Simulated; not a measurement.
Input file:

```yaml
crystal:
  lattice:
    - [3.155, 0.0, 0.0]
    - [0.0, 4.092, 0.0]
    - [0.0, 0.0, 6.956]
  atoms:
    - { symbol: Cu, position: [0.0, 0.5, 0.4527] }
    - { symbol: Cu, position: [0.5, 0.0, 0.5473] }
    - { symbol: Te, position: [0.0, 0.0, 0.2213] }
    - { symbol: Te, position: [0.5, 0.5, 0.7787] }
basis:
  ecutwfc: 420
kpoints:
  mp_grid: { grid: [14, 10, 6] }
hamiltonian:
  xc: pbe
  dispersion: d3bj
scf:
  occupations: { method: gaussian, width: 0.1 }
output:
  forces: true
  stress: true
  eigenvalues: true
  write_density: true
  write_potential: true
  elf: true
  volumetric_format: npy
relax:
  adjacent_minimum: "off"
  f_tol: 0.005
  max_steps: 80
  cell: { stress_tol: 0.05 }
```

Launched with
```bash
dft run input.yaml --threads 1 --pin off --max-ram 2560MiB --backend cpu --events-out ev --progress --plain --runs-dir out
```

Method: DFT PBE+D3(BJ), scalar-relativistic, plane waves, PAW.

Part of what the program printed, abridged (final results; tables in files aren't shown):

```
SCF 7 converged in 7 iterations: F = -27212.355897 eV  dr2 = 1.60e-11
SCF converged after 7 iterations
Free energy (F): -27212.355897 eV
Harris-Foulkes:  -27212.355897 eV  (|F-HF|=1.82e-11)
Internal energy: -27212.348319 eV  (E = F + TS)
E sigma→0 (E₀):  -27212.352108 eV
Entropy (-TS):   -0.007578 eV (-1.895 meV/atom)
Fermi energy:    11.881509 eV
--- Per-component energies (eV) ---
  E_band       = -1336.867466
  E_kinetic    = 962.750191
  E_local      = -14749.677405  (includes V_loc(G=0)·N_el)
  E_nonlocal   = 167.843535
  E_hartree    = 7199.376412
  E_xc         = -427.550432
  E_vxc        = -439.274358  (∫ρ·V_xc dr)
  E_paw        = -12657.924325  (= ΣΔE_a)
  E_vpaw       = -1677.262501  (= ΣTr[D̂ρ^β])
  E_aug_tail   = 0.000161  (compensation charges beyond the density's cutoff)
  E_ewald      = -7705.217332
  E_disp       = -1.949124  (pairwise vdW)
  E_smearing   = -0.007578  (= −TS)
--- Forces (eV/Å), atoms counted from 1 ---
  atom   1  Cu     0.00000000     0.00000000     0.00013449
  atom   2  Cu     0.00000000     0.00000000    -0.00013449
  atom   3  Te     0.00000000     0.00000000     0.00066682
  atom   4  Te     0.00000000     0.00000000    -0.00066682
--- Stress (GPa, compression-positive) ---
        0.015707       0.000000       0.000000
        0.000000       0.022950       0.000000
        0.000000       0.000000      -0.005483
  P = ⅓ Tr σ = 0.0111 GPa (0.111 kbar)
--- Band table (eV; the first three rows and the last of 192) ---
  k-point 0: bands = ["-100.7201", "-100.7130", "-58.1610", "-58.1395", "-58.1363", "-58.1109", "-58.0427", "-58.0138", "-25.2782", "-25.2779", "-25.2158", "-25.2133", "-25.1966", "-25.1955", "-25.1485", "-25.1436", "-25.1408", "-25.1394", "-1.3955", "-0.1986", "4.9985", "7.6264", "7.7406", "8.4136", "8.7365", "8.7450", "8.8153", "8.8912", "9.3599", "9.6168", "9.7395", "10.1241", "10.9604", "12.3783", "13.5302", "13.7142", "14.8202", "15.1673", "15.6736", "17.1376", "18.9496", "19.5360"]
  k-point 1: bands = ["-100.7201", "-100.7130", "-58.1610", "-58.1395", "-58.1363", "-58.1109", "-58.0427", "-58.0138", "-25.2782", "-25.2779", "-25.2158", "-25.2133", "-25.1966", "-25.1956", "-25.1484", "-25.1436", "-25.1407", "-25.1395", "-1.3346", "-0.3089", "5.2137", "7.5328", "7.7061", "8.4136", "8.6309", "8.7919", "8.8885", "8.9308", "9.3599", "9.6162", "9.7956", "10.1241", "10.5748", "12.1417", "13.6093", "14.1402", "14.9232", "15.0349", "16.0129", "16.7374", "19.0356", "19.9729"]
  k-point 2: bands = ["-100.7201", "-100.7130", "-58.1610", "-58.1395", "-58.1363", "-58.1109", "-58.0427", "-58.0137", "-25.2782", "-25.2779", "-25.2158", "-25.2133", "-25.1966", "-25.1956", "-25.1484", "-25.1437", "-25.1407", "-25.1395", "-1.1584", "-0.5774", "5.7678", "7.1991", "7.6462", "8.4136", "8.5111", "8.8831", "8.8870", "9.0788", "9.3599", "9.6155", "9.9504", "9.9751", "10.1241", "11.6932", "13.8228", "14.6783", "14.7218", "15.2443", "16.3342", "16.7199", "19.1342", "19.9323"]
  k-point 191: bands = ["-100.7164", "-100.7164", "-58.1407", "-58.1407", "-58.1376", "-58.1376", "-58.0270", "-58.0270", "-25.2342", "-25.2342", "-25.2160", "-25.2160", "-25.2072", "-25.2072", "-25.1454", "-25.1454", "-25.1343", "-25.1343", "1.6287", "1.6287", "6.2923", "6.2923", "7.7908", "7.7908", "8.3816", "8.3816", "8.6219", "8.6219", "9.0324", "9.0324", "9.6645", "9.6645", "9.8481", "9.8481", "10.5137", "10.5137", "15.5785", "15.5785", "15.8003", "15.8003", "17.3259", "17.3259"]
--- Relaxed structure (6 steps of the walk, 6 accepted, 1 SCFs on fresh bases) ---
  F+E_penalty+E_count = -27212.35589673 eV   max|allowed force component| = 6.668e-4 eV/Å   (the final SCF, on the basis selected at the relaxed cell)
  cell:  # Å, volume = 85.2811 Å³
    - [3.15737663, 0.0, 0.0]
    - [0.0, 3.97197727, 0.0]
    - [0.0, 0.0, 6.80016458]
  atoms:
    - { symbol: Cu, position: [0.0, 0.5, 0.45742214] }
    - { symbol: Cu, position: [0.5, 0.0, 0.54257785] }
    - { symbol: Te, position: [0.0, 0.0, 0.21343965] }
    - { symbol: Te, position: [0.5, 0.5, 0.78656034] }
```

The relaxation met its thresholds.

The run took 5.6 min on 1 thread of Arm Neoverse V1, on a shared host, peak memory 0.71 GiB.